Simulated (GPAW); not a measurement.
# NdTe (Fm-3m) in GPAW: convergence with smearing function

Aim: find how far smearing function must go before the results for NdTe settle, at PBE. This setting moves, with any that are tied to it; all else stays.

Program: GPAW 26.7.0. These are calculated values, not measurements. Logs are shortened: lines on timing, memory, paths and dates and some standing lists are left out, and cuts for length are marked. The log counts tension as positive stress, the text compression.

### 1 The structure

It takes space group Fm-3m (No. 225, cubic). The conventional cell has a = 6.262 Å, b = 6.262 Å, c = 6.262 Å, α = 90.00°, β = 90.00°, γ = 90.00°. Around Nd (site symmetry m-3m) lie 6 Te at 3.13 Å. Te (site symmetry m-3m) is surrounded by 6 Nd at 3.13 Å.

### 2 With smearing function fermi-dirac

Contents of run.py:

```python
from ase.dft.bandgap import bandgap
from ase.io import read, write
from ase.units import GPa
from gpaw import GPAW, PW

atoms = read('POSCAR')
atoms.set_initial_magnetic_moments([3.0, 0.0])

calc = GPAW(mode=PW(800),
            xc='PBE',
            kpts={'size': (6, 6, 6), 'gamma': True},
            occupations={'name': 'fermi-dirac', 'width': 0.1},
            nbands=23,
            convergence={'density': 1e-05, 'energy': 1e-05},
            maxiter=100,
            txt='gpaw.txt')
atoms.calc = calc
energy = atoms.get_potential_energy()
forces = atoms.get_forces()
stress = atoms.get_stress()
calc.write('gs.gpw')
write('result.traj', atoms)
print(f'Energy: {energy:.6f} eV')
print('Forces (eV/A):')
print(forces.round(4))
print('Stress (GPa):', (stress / GPa).round(3))
print('Moments:', calc.get_magnetic_moments().round(3))
print('Fermi level:', round(calc.get_fermi_level(), 4), 'eV')
print(f'Gap: {bandgap(calc)[0]:.4f} eV, direct: {bandgap(calc, direct=True)[0]:.4f} eV')
```

Contents of POSCAR:

```
NdTe
1.0
    0.0000000000      3.1310000000      3.1310000000
    3.1310000000      0.0000000000      3.1310000000
    3.1310000000      3.1310000000      0.0000000000
Nd Te
1 1
Direct
    0.0000000000      0.0000000000      0.0000000000
    0.5000000000      0.5000000000      0.5000000000
```

Potentials or basis: GPAW PAW data sets (gpaw-data 1.2.1), pw.

Command:

```console
OMP_NUM_THREADS=1 python run.py
```

It took 72 s on 1 thread of Arm Neoverse V1, shared host; peak memory 0.26 GiB.

The run converged. Its results:

| Quantity | Value |
| --- | --- |
| Free energy | -12.0459 eV |
| Pressure | 4.3 GPa |
| Band gap on the k mesh | none (metal or under the smearing width) |
| Net moment | 3.73 μB per cell |
| Site moments | Nd +3.34; Te -0.04 μB |

### 3 With smearing function gaussian

run.py, as its differences from that of step 2:

```diff
@@ -11,3 +11,3 @@
             kpts={'size': (6, 6, 6), 'gamma': True},
-            occupations={'name': 'fermi-dirac', 'width': 0.1},
+            occupations={'name': 'methfessel-paxton', 'order': 0, 'width': 0.1},
             nbands=23,
```

POSCAR is that of step 2.

Potentials or basis: GPAW PAW data sets (gpaw-data 1.2.1), pw.

Command:

```console
OMP_NUM_THREADS=1 python run.py
```

Wall time 71 s (1 thread of Arm Neoverse V1, shared host); peak memory 0.26 GiB.

Results (log left out):

```yaml
Free_energy: -11.8264 eV
Pressure: 3.9 GPa
Band_gap_on_the_k_mesh: none (metal or under the smearing width)
Net_moment: 3.72 μB per cell
Site_moments: Nd +3.33; Te -0.05 μB
```

### 4 With smearing function marzari-vanderbilt

run.py, as its differences from that of step 3:

```diff
@@ -11,3 +11,3 @@
             kpts={'size': (6, 6, 6), 'gamma': True},
-            occupations={'name': 'methfessel-paxton', 'order': 0, 'width': 0.1},
+            occupations={'name': 'marzari-vanderbilt', 'width': 0.1},
             nbands=23,
```

POSCAR is that of step 3.

Command:

```console
OMP_NUM_THREADS=1 python run.py
```

It took 75 s on 1 thread of Arm Neoverse V1, shared host; peak memory 0.26 GiB.

Results (log left out):

```
Free energy            : -11.7708 eV
Pressure               : 3.7 GPa
Band gap on the k mesh : none (metal or under the smearing width)
Net moment             : 3.70 μB per cell
Site moments           : Nd +3.32; Te -0.05 μB
```

### 5 With smearing function methfessel-paxton

run.py, as its differences from that of step 4:

```diff
@@ -11,3 +11,3 @@
             kpts={'size': (6, 6, 6), 'gamma': True},
-            occupations={'name': 'marzari-vanderbilt', 'width': 0.1},
+            occupations={'name': 'methfessel-paxton', 'width': 0.1},
             nbands=23,
```

POSCAR is that of step 4.

Command:

```console
OMP_NUM_THREADS=1 python run.py
```

Wall time 78 s (1 thread of Arm Neoverse V1, shared host); peak memory 0.26 GiB.

The run converged. Its results:

| Item | Value |
| --- | --- |
| Free energy | -11.8264 eV |
| Pressure | 3.9 GPa |
| Band gap on the k mesh | none (metal or under the smearing width) |
| Net moment | 3.72 μB per cell |
| Site moments | Nd +3.33; Te -0.05 μB |

### 6 With smearing function tetrahedron-method

run.py, as its differences from that of step 5:

```diff
@@ -11,3 +11,3 @@
             kpts={'size': (6, 6, 6), 'gamma': True},
-            occupations={'name': 'methfessel-paxton', 'width': 0.1},
+            occupations={'name': 'tetrahedron-method'},
             nbands=23,
```

POSCAR is that of step 5.

Potentials or basis: GPAW PAW data sets (gpaw-data 1.2.1), pw.

Command:

```console
OMP_NUM_THREADS=1 python run.py
```

Run time: 73 s. Hardware: 1 thread of Arm Neoverse V1, shared host; peak memory 0.26 GiB.

Results (log left out):

```yaml
Free_energy: -11.7314 eV
Pressure: 3.9 GPa
Band_gap_on_the_k_mesh: none (metal or under the smearing width)
Net_moment: 3.84 μB per cell
Site_moments: Nd +3.36; Te -0.05 μB
```

### 7 With smearing function improved-tetrahedron-method

run.py, as its differences from that of step 6:

```diff
@@ -11,3 +11,3 @@
             kpts={'size': (6, 6, 6), 'gamma': True},
-            occupations={'name': 'tetrahedron-method'},
+            occupations={'name': 'improved-tetrahedron-method'},
             nbands=23,
```

POSCAR is that of step 6.

Potentials or basis: GPAW PAW data sets (gpaw-data 1.2.1), pw.

Command:

```console
OMP_NUM_THREADS=1 python run.py
```

gpaw.txt:

```text
__  _  _
 | _ |_)|_||  |
 |__||  | ||/\| - 26.7.0

Input parameters:
  mode=PW(ecut=800.0),
  convergence={'density': 1e-05, 'energy': 1e-05},
  kpts=MonkhorstPack(size=(6, 6, 6), gamma=True),
  maxiter=100,
  nbands=23,
  occupations=Occupations(name='improved-tetrahedron-method'),
  xc=XC(name='PBE')

Diagonalizing LCAO Hamiltonian
Converting LCAO to pw mode

                 Te

       Nd

Atoms  # Å, Bohr magnetons
|   | symbol |        x |        y |        z |    initial magnetic moments |
|---|--------|----------|----------|----------|-----------------------------|
| 0 |     Nd | 0.000000 | 0.000000 | 0.000000 | ( 0.0000,  0.0000,  3.0000) |
| 1 |     Te | 3.131000 | 3.131000 | 3.131000 | ( 0.0000,  0.0000,  0.0000) |

Unit cell  # Å
| periodic |        x |        y |        z |  lengths |    angles |
|----------|----------|----------|----------|----------|-----------|
|      yes | 0.000000 | 3.131000 | 3.131000 | 4.427903 | 60.000000 |
|      yes | 3.131000 | 0.000000 | 3.131000 | 4.427903 | 60.000000 |
|      yes | 3.131000 | 3.131000 | 0.000000 | 4.427903 | 60.000000 |

Number of symmetries: 48
Symmetry operations  # r_c * U_cc + t_c -> r_c
|    | kind |            matrix            |
|----|------|------------------------------|
|  0 |  σ   |  1, 0, 0,  1, 0,-1,  1,-1, 0 |
|  1 |  C2  |  1, 0, 0,  1,-1, 0,  1, 0,-1 |
|  2 |  E   |  1, 0, 0,  0, 1, 0,  0, 0, 1 |
|  3 |  σ   |  1, 0, 0,  0, 0, 1,  0, 1, 0 |
|  4 |  C4  |  1, 0,-1,  1, 0, 0,  1,-1, 0 |
|  5 |  S6  |  1, 0,-1,  1,-1, 0,  1, 0, 0 |
|  6 |  σ   |  1, 0,-1,  0, 1,-1,  0, 0,-1 |
|  7 |  C3  |  1, 0,-1,  0, 0,-1,  0, 1,-1 |
|  8 |  S6  |  1,-1, 0,  1, 0, 0,  1, 0,-1 |
|  9 |  C4  |  1,-1, 0,  1, 0,-1,  1, 0, 0 |
| 10 |  C3  |  1,-1, 0,  0,-1, 1,  0,-1, 0 |
| 11 |  σ   |  1,-1, 0,  0,-1, 0,  0,-1, 1 |
| 12 |  σ   |  0, 1, 0,  1, 0, 0,  0, 0, 1 |
| 13 |  C4  |  0, 1, 0,  0, 1,-1, -1, 1, 0 |
| 14 |  C3  |  0, 1, 0,  0, 0, 1,  1, 0, 0 |
| 15 |  S6  |  0, 1, 0, -1, 1, 0,  0, 1,-1 |
[... 168 lines left out ...]
|iter:   1| |  -18.277623 | +0.46 |       |  +3.0049|
|iter:   2| |  -12.417016 | -0.87 | -0.38 |  +2.8959|
|iter:   3| |  -11.661207 | -1.21 | -0.85 |  +2.8870|
|iter:   4| |  -11.671660 | -2.79 | -1.08 |  +2.9761|
|iter:   5| |  -11.738883 | -3.03 | -1.15 |  +3.4191|
|iter:   6| |  -11.755361 | -3.51 | -1.49 |  +3.7846|
|iter:   7| |  -11.752897 | -4.19 | -2.13 |  +3.7990|
|iter:   8| |  -11.753007 | -5.14 | -2.46 |  +3.8099|
|iter:   9| |  -11.753356 | -4.87 | -2.58 |  +3.8283|
|iter:  10| |  -11.753366 | -5.54 | -3.16 |  +3.8338|
|iter:  11| |  -11.753357c| -6.12 | -3.46 |  +3.8380|
|iter:  12| |  -11.753340c| -7.82c| -4.08 |  +3.8384|
|iter:  13| |  -11.753333c| -7.97c| -4.52 |  +3.8383|
|iter:  14| |  -11.753331c| -8.81c| -5.34c|  +3.8383|

Converged in 14 steps
Energy contributions relative to reference atoms: (reference = -446671.577960)

Energy contributions:
  Kinetic:         -10.811926
  Coulomb:           7.308596
  Zero:              1.295233
  External:          0.000000
  Xc:               -9.545234
  Entropy:           0.000000
  Spinorbit:         0.000000
  ----------------------------
  Free energy:     -11.753331
  Extrapolated:    -11.753331

dipole moment: (-37.978348, -37.978348, -37.978348)  # |e|*Ang

Total magnetic moment: (0.000000, 0.000000, 3.838296)

Local magnetic moments
|        x |        y |         z |
|----------|----------|-----------|
| 0.000000 | 0.000000 |  3.360626 |  # Nd   0
| 0.000000 | 0.000000 | -0.047218 |  # Te   1

Fermi level: 9.215
Eigenvalues  # (at kpt = [0.000, 0.000, 0.000])
| band index |      eig [eV] | occ [0-1] |      eig [eV] | occ [0-1] |
|------------|---------------|-----------|---------------|-----------|
|          0 |       -28.316 |     1.000 |       -26.644 |     1.000 |
|          1 |        -9.543 |     1.000 |        -8.247 |     1.000 |
|          2 |        -9.543 |     1.000 |        -8.247 |     1.000 |
|          3 |        -9.543 |     1.000 |        -8.247 |     1.000 |
|          4 |        -3.081 |     1.000 |        -3.028 |     1.000 |
|          5 |         7.148 |     1.000 |         7.384 |     1.000 |
[... 8 lines left out ...]
|         14 |         9.533 |     0.000 |        11.624 |     0.000 |
|         15 |         9.830 |     0.000 |        11.624 |     0.000 |
|        ... |               |           |               |           |
|         22 |        21.569 |     0.000 |        22.195 |     0.000 |

No gap
No difference between direct/indirect transitions

Forces  # eV/Ang
|        x |       y |        z |
|----------|---------|----------|
|  0.00000 | 0.00000 | -0.00000 |  # Nd   0
| -0.00000 | 0.00000 |  0.00000 |  # Te   1

Stress tensor  # eV/Ang^3
|         x |         y |         z |
|-----------|-----------|-----------|
| -0.024208 | -0.000000 | -0.000000 |
| -0.000000 | -0.024208 |  0.000000 |
| -0.000000 |  0.000000 | -0.024208 |

# Writing to gs.gpw (mode='')
```

Run time: 77 s. Hardware: 1 thread of Arm Neoverse V1, shared host; peak memory 0.26 GiB.

What came out:

- Free energy: -11.7533 eV
- Pressure: 3.9 GPa
- Band gap on the k mesh: none (metal or under the smearing width)
- Net moment: 3.84 μB per cell
- Site moments: Nd +3.36; Te -0.05 μB

### 8 With smearing function fixed

run.py, as its differences from that of step 7:

```diff
@@ -11,3 +11,3 @@
             kpts={'size': (6, 6, 6), 'gamma': True},
-            occupations={'name': 'improved-tetrahedron-method'},
+            occupations={'width': 0.0},
             nbands=23,
```

POSCAR is that of step 7.

Command:

```console
OMP_NUM_THREADS=1 python run.py
```

Wall time 8.1 min (1 thread of Arm Neoverse V1, shared host); peak memory 0.26 GiB.

The calculation stopped without meeting its thresholds.

### 9 Summary

| smearing function | energy less the tightest run, at zero smearing (meV/atom) | pressure (GPa) | largest site moment (μB) | SCF cycles | CPU time (s) | peak memory (GiB) |
| --- | --- | --- | --- | --- | --- | --- |
| fermi-dirac | -43.62 | 4.34 | 3.34 | 14 | 72 | 0.26 |
| gaussian | -6.67 | 3.90 | 3.33 | 14 | 71 | 0.26 |
| marzari-vanderbilt | -8.71 | 3.74 | 3.32 | 15 | 75 | 0.26 |
| methfessel-paxton | -6.67 | 3.90 | 3.33 | 14 | 78 | 0.26 |
| tetrahedron-method | 10.95 | 3.95 | 3.36 | 14 | 73 | 0.26 |
| improved-tetrahedron-method | 0.00 | 3.88 | 3.36 | 14 | 77 | 0.26 |
| fixed | not converged | - | - | - | - | - |

Against the tightest run, the pressure stays within 0.1 GPa from methfessel-paxton on; the largest site moment stays within 0.02 μB from tetrahedron-method on. Not settled before the last step: the energy (to 1 meV/atom). Narrower smearing needs a denser k mesh, so at a fixed mesh the narrowest width isn't the most accurate. The tightest run that finished is the yardstick and may itself not be fully converged.

Caveats: one-centre terms of the f shell are cut off; the magnetic or orbital state may not be the lowest; spin-orbit coupling is left out, which moves the levels of the heavy elements; without U or exact exchange the f levels are misplaced, which can close gaps and shift moments and volumes.
